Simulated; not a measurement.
# NbRh (P4/mmm): a series of runs, part 2 of 2

## (3) Phonons, PBEsol

input.yaml reads:

```yaml
crystal:
  lattice:
    - [2.842, 0.0, 0.0]
    - [0.0, 2.842, 0.0]
    - [0.0, 0.0, 3.809]
  atoms:
    - { symbol: Rh, position: [0.5, 0.5, 0.5] }
    - { symbol: Nb, position: [0.0, 0.0, 0.0] }
hamiltonian:
  xc: pbesol
  pseudopotentials: { kind: paw }
kpoints:
  mp_grid: { grid: [8, 8, 6] }
scf:
  occupations: { method: fermi_dirac, width: 0.05 }
phonons:
  method: dfpt
  qmesh: [2, 2, 2]
  temperatures: { t_max: 1000, t_step: 100 }
  qpath:
    path:
      - [[0.0, 0.0, 0.0], [0.0, 0.5, 0.0], [0.5, 0.5, 0.0], [0.0, 0.0, 0.0], [0.0, 0.0, 0.5], [0.0, 0.5, 0.5], [0.5, 0.5, 0.5], [0.0, 0.0, 0.5]]
      - [[0.0, 0.5, 0.0], [0.0, 0.5, 0.5]]
      - [[0.5, 0.5, 0.0], [0.5, 0.5, 0.5]]
    npoints: 8
```

Potentials or basis: built-in PAW.

Launch:

```console
$ dft run input.yaml --threads 2 --pin off --max-ram 5632MiB --backend cpu --events-out ev --progress --plain --runs-dir out
```

Log:

```text
Warning: RAYON_NUM_THREADS=2 ignored (pool sized by the plan → 2); use --threads N
Engine: dft, x86_64-unknown-linux-gnu
Pseudopotentials: kind: paw
Pseudopotential: Rh, paw, valence charge 17, recommended cutoff 420 eV (normal), Rh.paw
Pseudopotential: Nb, paw, valence charge 13, recommended cutoff 420 eV (normal), Nb.paw
Functional definition: PBEsol
  exchange = pbesol_x
  correlation = pbesol_c
Crystal: 2 atoms, lattice volume = 30.765 Å³
Basis set: ecut = 420 eV, 617 PW (Γ), exchange–correlation on 40×40×54 points (8 copies of the dense FFT grid, shifted against one another)
Bands: 19, of which v1, the nominal top of the filled ones, is band 15 counted from 1 (14 counted from 0)
Symmetry: 16 space group operations
k-points: 60 of 384
Non-local potential: Rh, projectors of the file, l = 0: 3, l = 1: 2, l = 2: 2, l = 3: 1
Non-local potential: Nb, projectors of the file, l = 0: 3, l = 1: 2, l = 2: 2, l = 3: 1
PAW form: soft (Blöchl's): semilocal exchange-correlation on the pseudo side does not see the compensation charge
PAW frozen core: Rh, regenerated for the run's functional, and the local potential with it (the file was generated under x = pbe(κ = 0.804, μ = 0.2195149727645171), c = pbe(β = 0.06672455060314922))
PAW frozen core: Nb, regenerated for the run's functional, and the local potential with it (the file was generated under x = pbe(κ = 0.804, μ = 0.2195149727645171), c = pbe(β = 0.06672455060314922))
PAW one-centre angular grid: Rh, 590 points (default); XC on 64 Gauss nodes
PAW one-centre angular grid: Nb, 590 points (default); XC on 64 Gauss nodes
Initial density: superposition of atomic densities (neutral atoms: chi_scale 0, normalization atom), corrected by the library's trained network
Initial wavefunctions: pseudopotential atomic-orbital guess
Functional: x = pbesol(κ = 0.804, μ = 0.12345679012345678), c = pbesol(β = 0.046)
SCF iter   1: F=—  HF=-10835.060253 eV  |F-HF|=—  |Δ(HF+E_count)|=         —  Δρ=6.58e-3  dr2=9.18e-3  ethr=1.77e-3  ⟨swp⟩=4.6  Hψ=4660  notcnv=0
preconditioner: auto → none  [metal: Δε(μ)=0.059 eV  Ē_g=5.320 eV  σ=0.050 eV  W_gap=0.29  n_scr=6 (ndim 8)  ℏωp=25.0 eV  f_vac=0.000  D(μ)=1.81/eV (n_scr^D=18)  sad-step TF]
[... 51 lines left out ...]
  E_local      = -2369.068568  (includes V_loc(G=0)·N_el)
  E_nonlocal   = 476.854432
  E_hartree    = 821.190915
  E_xc         = -396.220317
  E_vxc        = -491.952820  (∫ρ·V_xc dr)
  E_paw        = -6541.433160  (= ΣΔE_a)
  E_vpaw       = -380.472987  (= ΣTr[D̂ρ^β])
  E_aug_tail   = 0.000828  (compensation charges beyond the density's cutoff)
  E_ewald      = -3796.805736
  E_core_change = 0.464909  (= ΣΔE_core)
  E_smearing   = -0.015253  (= −TS)
  E_closure    = -0.000000  (closes the sum)
  Σ components = -10835.059133   (vs F -10835.059133, Δ=0.00e0)
--- Band table (eV; the first three rows and the last of 60) ---
  k-point 0: bands = ["-57.8824", "-34.2241", "-25.8868", "-25.6557", "-25.6557", "-10.3306", "-9.7981", "-9.7981", "13.3940", "14.9895", "15.4944", "18.2442", "18.2442", "19.5900", "19.8428", "21.7201", "24.7023", "24.7023", "24.9324"]
  k-point 1: bands = ["-57.8823", "-34.2253", "-25.8836", "-25.6553", "-25.6553", "-10.3566", "-9.8000", "-9.8000", "13.8000", "15.2279", "15.6575", "18.3906", "18.3906", "19.2640", "19.8838", "21.2725", "24.0298", "24.0820", "24.0820"]
  k-point 2: bands = ["-57.8821", "-34.2276", "-25.8773", "-25.6547", "-25.6547", "-10.4081", "-9.8037", "-9.8037", "14.8580", "15.7873", "16.0852", "18.5327", "18.7480", "18.7480", "19.9695", "20.0140", "22.4970", "22.9850", "22.9850"]
  k-point 59: bands = ["-57.8448", "-33.9940", "-25.8577", "-25.8577", "-25.8421", "-10.6681", "-10.6681", "-10.1902", "16.4231", "16.9806", "17.3304", "17.3304", "18.5807", "18.5807", "19.1950", "21.0809", "23.2696", "26.5872", "29.1143"]
--- Phonons (Γ-DFPT): 4 representative perturbations + reference (Σ response iterations 12) ---
  ASR residual: 2.596e-4 → 0.000e0 eV/Å²; symmetrization residual: 8.596e-6 eV/Å²
  ASR residual per site (eV/Å²): 2.60e-4 6.74e-5
  Γ frequencies (cm⁻¹): 0.00 0.00 0.00 156.28 156.28 213.23
--- Phonons (arbitrary-q DFPT): 6 irreducible q on the 2×2×2 mesh ---
  q = [0.0000, 0.0000, 0.0000] (star 1, of the zone-centre solve; hermiticity 2.11e-6, symmetrization 7.23e-13): -0.00 0.00 0.00 156.28 156.28 213.23
  q = [0.0000, 0.0000, -0.5000] (star 1, 4 solved perturbations in 320 linear systems a pass and spin channel, the states on 100 of 384 k-point pairs; hermiticity 2.83e-13, symmetrization 5.61e-13): 109.32 109.32 134.23 134.23 156.24 216.17
  q = [0.0000, -0.5000, 0.0000] (star 2, 6 solved perturbations on 100 of 384 k-point pairs; hermiticity 9.51e-8, symmetrization 2.53e-8): 98.79 132.68 154.35 159.00 197.29 259.75
  q = [0.0000, -0.5000, -0.5000] (star 2, 6 solved perturbations on 100 of 384 k-point pairs; hermiticity 1.40e-6, symmetrization 1.27e-14): 101.46 101.91 130.14 147.65 214.32 237.81
  q = [-0.5000, -0.5000, 0.0000] (star 1, 4 solved perturbations in 320 linear systems a pass and spin channel, the states on 100 of 384 k-point pairs; hermiticity 1.03e-6, symmetrization 7.85e-11): 136.13 139.35 192.69 192.69 238.57 238.57
  q = [-0.5000, -0.5000, -0.5000] (star 1, 4 solved perturbations in 320 linear systems a pass and spin channel, the states on 100 of 384 k-point pairs; hermiticity 6.51e-9, symmetrization 3.33e-9): 112.89 167.41 206.53 206.53 246.54 246.54
  sum rule: each row above includes the acoustic sum rule's correction from the zone centre's row sums; it moved no ω² by more than (0.83 cm⁻¹)²
  mesh force constants: q→R imaginary residual 1.54e-17; ASR residual 2.596e-4 → 0.000e0 eV/Å²; symmetrization residual 7.105e-15 eV/Å²
  interpolated dispersion: 75 rows × 6 modes
  density of states and harmonic sums: on the 22×22×16 q-mesh, interpolated from the force constants of a 2×2×2 supercell (no non-analytic term)
  largest difference from the sums on the solved wave vectors: F 5.99e-2 eV, S 9.22e-5 and C_V 3.23e-5 eV/K
  zero-point energy: 0.061019 eV/cell   skipped modes (ω ≤ 0): 3   left out of the sums: 6.46e-5 of the cell's modes: C_V's classical limit lies that fraction below 3 k_B per atom; for a crystal, a wire or a layer, F and S can be off by more, and a phonons.interpolated_qmesh denser along its periods is the remedy for the sampling
```

phbands.tsv:

```text
# q_distance	omega_0_inv_cm	omega_1_inv_cm	omega_2_inv_cm	omega_3_inv_cm	omega_4_inv_cm	omega_5_inv_cm	omega_0_thz	omega_1_thz	omega_2_thz	omega_3_thz	omega_4_thz	omega_5_thz
# format = dft-phbands/1
[... 76 lines left out ...]
9.713305	120.541732	159.280768	202.998131	202.998131	243.576250	243.576250	3.613750	4.775117	6.085731	6.085731	7.302232	7.302232
9.816403	116.582179	163.605401	204.936225	204.936225	245.075274	245.075274	3.495046	4.904767	6.143833	6.143833	7.347172	7.347172
9.919500	113.859774	166.432413	206.130847	206.130847	246.147381	246.147381	3.413430	4.989518	6.179647	6.179647	7.379313	7.379313
10.022598	112.888219	167.413803	206.531637	206.531637	246.537047	246.537047	3.384304	5.018940	6.191663	6.191663	7.390995	7.390995
```

Run time: 51 s. Hardware: 2 threads of Intel Xeon Platinum 8375C at 2.90GHz (Ice Lake), shared host; peak memory 0.57 GiB.

What came out:

| Quantity | Value |
| --- | --- |
| Free energy | -10835.0591 eV |
| Band gap on the k mesh | none (metal or under the smearing width) |
| Highest phonon frequency | 260 cm⁻¹ |

Levels at points of the mesh, in eV from the Fermi level:
```tsv
k point	band 13	band 14	band 15	band 16	band 17	band 18
(0.00, 0.00, 0.00)	-2.28	-0.94	-0.69	1.19	4.17	4.17
(0.00, 0.00, -0.50)	-1.55	-1.55	-1.51	-0.51	1.30	1.92
(0.00, -0.50, 0.00)	-1.81	-1.61	-1.46	-1.32	1.22	2.57
(0.00, -0.50, -0.50)	-2.41	-0.42	1.01	1.06	1.59	3.20
(-0.50, -0.50, 0.00)	0.55	1.38	3.35	3.35	3.71	3.71
(-0.50, -0.50, -0.50)	-1.95	-1.95	-1.33	0.55	2.74	6.06
```

Phonon frequencies in cm⁻¹ (negative: imaginary):
```
                 q point              frequencies
   (0.000, 0.000, 0.000)        0 0 0 156 156 213
  (0.000, 0.000, -0.500)  109 109 134 134 156 216
  (0.000, -0.500, 0.000)   99 133 154 159 197 260
 (0.000, -0.500, -0.500)  101 102 130 148 214 238
 (-0.500, -0.500, 0.000)  136 139 193 193 239 239
(-0.500, -0.500, -0.500)  113 167 207 207 247 247
```

Caveat: the q mesh is small, so phonon branches between its points and thermal values are rough; the PAW data sets come from PBE, with cores solved anew for the run's functional, which leaves a small shift of forces and pressure.

## (4) Elastic constants, PBEsol

input.yaml reads:

```yaml
crystal:
  lattice:
    - [2.842, 0.0, 0.0]
    - [0.0, 2.842, 0.0]
    - [0.0, 0.0, 3.809]
  atoms:
    - { symbol: Rh, position: [0.5, 0.5, 0.5] }
    - { symbol: Nb, position: [0.0, 0.0, 0.0] }
hamiltonian:
  xc: pbesol
  pseudopotentials: { kind: paw }
kpoints:
  mp_grid: { grid: [8, 8, 6] }
scf:
  occupations: { method: fermi_dirac, width: 0.05 }
output:
  forces: true
  stress: true
elastic:
  mode: clamped_ion
  stencil: two_point
```

Launch:

```console
$ dft run input.yaml --threads 2 --pin off --max-ram 5632MiB --backend cpu --events-out ev --progress --plain --runs-dir out
```

Run time: 11 s. Hardware: 2 threads of Intel Xeon Platinum 8375C at 2.90GHz (Ice Lake), shared host; peak memory 0.44 GiB.

Results (log left out):

```yaml
Free_energy: -10835.0591 eV
Pressure: -0.9 GPa
Band_gap_on_the_k_mesh: none (metal or under the smearing width)
Voigt_bulk_modulus: 239 GPa
```

Stress tensor (GPa, compression positive):
```
-0.97  0.00  0.00
 0.00 -0.97  0.00
 0.00  0.00 -0.78
```

Levels at points of the mesh, in eV from the Fermi level:
```csv
k point,band 12,band 13,band 14,band 15,band 16,band 17,band 18,band 19
"(0.00, 0.00, 0.00)",-2.28,-2.28,-0.94,-0.69,1.19,4.17,4.17,4.40
"(0.00, 0.00, -0.50)",-2.47,-1.55,-1.55,-1.51,-0.51,1.30,1.92,1.92
"(0.00, -0.50, 0.00)",-3.00,-1.81,-1.61,-1.46,-1.32,1.22,2.57,2.82
"(0.00, -0.50, -0.50)",-2.43,-2.41,-0.42,1.01,1.06,1.59,3.20,4.16
"(-0.50, -0.50, 0.00)",-4.94,0.55,1.38,3.35,3.35,3.71,3.71,3.87
"(-0.50, -0.50, -0.50)",-3.20,-1.95,-1.95,-1.33,0.55,2.74,6.06,8.59
```

Elastic tensor in Voigt notation (GPa, ions clamped, in the Cartesian axes of the cell as first typed):
```
372 161 165   0   0   0
161 372 165   0   0   0
166 166 421   0   0   0
  0   0   0 113   0   0
  0   0   0   0 113   0
  0   0   0   0   0  33
```

Caveat: elastic constants of metals need much finer meshes, so these are rough; the PAW data sets come from PBE, with cores solved anew for the run's functional, which leaves a small shift of forces and pressure.

## (5) Summary

| task | spin | k mesh | points for each segment of the path | q mesh | atoms under strain | gap on the mesh (eV) | pressure (GPa) |
| --- | --- | --- | --- | --- | --- | --- | --- |
| band structure | SOC, no magnetisation | 9 × 9 × 7 | 14 | - | - | none | -1.0 |
| phonons | off | 8 × 8 × 6 | 8 | 2 × 2 × 2 | - | none | - |
| elastic constants | off | 8 × 8 × 6 | - | - | clamped | none | -0.9 |

Alike in all rows: level PBEsol; potentials or basis built-in PAW; cell as given; cutoff (eV) 420; smearing fermi-dirac 0.05 eV.

Caveats: the PAW data sets come from PBE, with cores solved anew for the run's functional, which leaves a small shift of forces and pressure; elastic constants of metals need much finer meshes, so these are rough (some runs).

Total energies depend on the potentials used, so only differences within one code and one set of settings carry meaning.
